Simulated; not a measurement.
Crystal: YbNi2.

```
CELL_PARAMETERS angstrom
0.00000 3.54950 3.54950
3.54950 0.00000 3.54950
3.54950 3.54950 0.00000
ATOMIC_POSITIONS crystal
Yb 0.75000 0.75000 0.75000
Yb 0.50000 0.50000 0.50000
Ni 0.12500 0.62500 0.12500
Ni 0.12500 0.12500 0.62500
Ni 0.62500 0.12500 0.12500
Ni 0.12500 0.12500 0.12500
```

Base run:

```yaml
Program: an electronic-structure code
Functional: r2SCAN
Potentials_or_basis: built-in PAW
Cutoff: "500 eV (not typed: the program's choice for these potentials)"
k_mesh: 7 × 7 × 7
Occupations: fermi-dirac, width 0.05 eV
Spin: collinear spin, ferromagnetic start
Starting_moments: "[1.0, 1.0, 1.0, 1.0, 1.0, 1.0] μB"
```

Its results: band gap on the k mesh none (metal or under the smearing width); pressure -2.3 GPa; net moment 1.26 μB per cell.

Q: The run is repeated on the same cell with these changes: functional from r2SCAN to LDA; cutoff from 500 eV (not typed: the program's choice for these potentials) to 420 eV (not typed: the program's choice for these potentials). What comes out?

A: Band gap on the k mesh none (metal or under the smearing width); pressure -9.8 GPa; net moment 0.00 μB per cell.

Caveats: spin-orbit coupling is left out, which moves the levels of the heavy elements; without U or exact exchange the f levels are misplaced, which can close gaps and shift moments and volumes; the PAW data sets come from PBE, with cores solved anew for the run's functional, which leaves a small shift of forces and pressure; the magnetic or orbital state may not be the lowest (some runs); the starting moments weren't kept (some runs).

Wall time of the runs with 6 atoms in the input: LDA band structure, 2.2 min; r2SCAN band structure, 4.8 min. They ran on 2 threads of Intel Xeon at 2.5 GHz (Skylake/Cascade Lake). Launch command: `dft run input.yaml --threads 2 --pin off --max-ram 5632MiB --backend cpu --events-out ev --progress --plain --runs-dir out`. The times give a sense of scale, and aren't a controlled comparison. The hosts were shared, and the program was a development build.
